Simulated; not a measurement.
SCF settings study, NiS

System: NiS, the coordinates of a database entry, unrelaxed (space group R3m); the cell holds 6 atoms. Forces or pressure are large there, so the entry is far from the computed equilibrium and may be faulty or of a sample under other conditions. Source: COD entry 1011038; it may be a high-temperature, high-pressure or metastable form.

```
Ni S
1.0
     4.79858    2.77046    1.05254
    -4.79858    2.77046    1.05254
     0.00000   -5.54092    1.05254
Ni S
3 3
Direct
  0.00000 0.67000 0.00000
  0.67000 0.00000 0.00000
  0.00000 0.00000 0.67000
  0.57000 0.30000 0.30000
  0.30000 0.30000 0.57000
  0.30000 0.57000 0.30000
```

Site labels below count the atoms in this order, from 1.

Theory: DFT, PBE, PAW, plane waves, scalar-relativistic.

```json
{
 "Plane-wave cutoff": "420 eV",
 "k-point mesh": "6×6×6 (Γ-centred)",
 "Occupations": "Fermi–Dirac smearing, 0.1 eV",
 "Spin": "off"
}
```

The starting density is a sum of atomic densities corrected by a trained network, so it is already close to self-consistency.

Spin is off, though the compound may be magnetic.

Command:
```sh
dft run input.yaml --threads 2 --pin off --max-ram 5120MiB --backend cpu --events-out ev --progress --plain --runs-dir out
```

Machine: 2 threads of Arm Neoverse V1 (shared host).

Each row changes the named settings. The search for lower states is off throughout, and rows that name a mixer don't switch to direct minimisation unless they say so. “A, then B” is a new run with the settings A changed by B. Counts include iterations that the program adds to test a close or to solve more bands, and some failed runs stop two short of their limit.

| settings | iteration limit | outcome | wall time (s) | result against the default run |
| --- | --- | --- | --- | --- |
| default SCF settings | default | converged in 8 iterations | 6.3 | reference |
| cutoff 60 eV | 80 | converged in 9 iterations | 1.5 | free energy shifted by +704278 meV/atom, so these numbers say nothing of the material, forces change by up to 15.445 eV/Å, pressure -6296.1 GPa against 5.1 |
| negative β | default | input refused | 0.02 | invalid value for `scf.mixing.beta`: must be finite and in (0, 1]; got -0.3 |
| fixed occupations | 80 | converged in 8 iterations | 8.6 | free energy shifted by +30.9 meV/atom, zero-width estimate shifted by +16.8 meV/atom, but the bands overlap, so whole fillings don't suit this cell, forces change by up to 0.055 eV/Å, pressure 5.2 GPa against 5.1 |
| Broyden, β 0.5, preconditioner Kerker scaled by the density of states | 80 | converged in 12 iterations | 8.7 | the same free energy |
| linear mixing, β 0.7, no preconditioner | 80 | cut off at the time limit after 45 iterations | 190 | cycles |
| MSR1 mixing, preconditioner none | 80 | converged in 8 iterations | 6.4 | the same free energy |
| Broyden, β 0.7, preconditioner Resta | 80 | converged in 7 iterations | 6.1 | the same free energy, Resta's filter was dropped, as the levels read as a metal's, so the mixing went unfiltered |
| 0 bands beyond the filled ones | 80 | input refused | 0.05 | inconsistent input (scf.n_extra_bands, scf.occupations.method): n_bands = 36 leaves no empty band above the 36 bands per channel that the deck's 72 electrons occupy, [...] |
| 0 bands beyond the filled ones, then 12 bands beyond the filled ones | 80 | converged in 8 iterations | 6.6 | the same free energy |
| linear mixing, β 0.4, Kerker | 80 | converged in 77 iterations | 47 | the same free energy |

With the default settings (MSR1 mixing, preconditioner Kerker) the run converges, with no gap on the k-mesh. At the default threshold and band count the same state takes 7 iterations at best (“Broyden, β 0.7, preconditioner Resta”) and 77 at worst (“linear mixing, β 0.4, Kerker”). 3 of 11 runs gave no result.
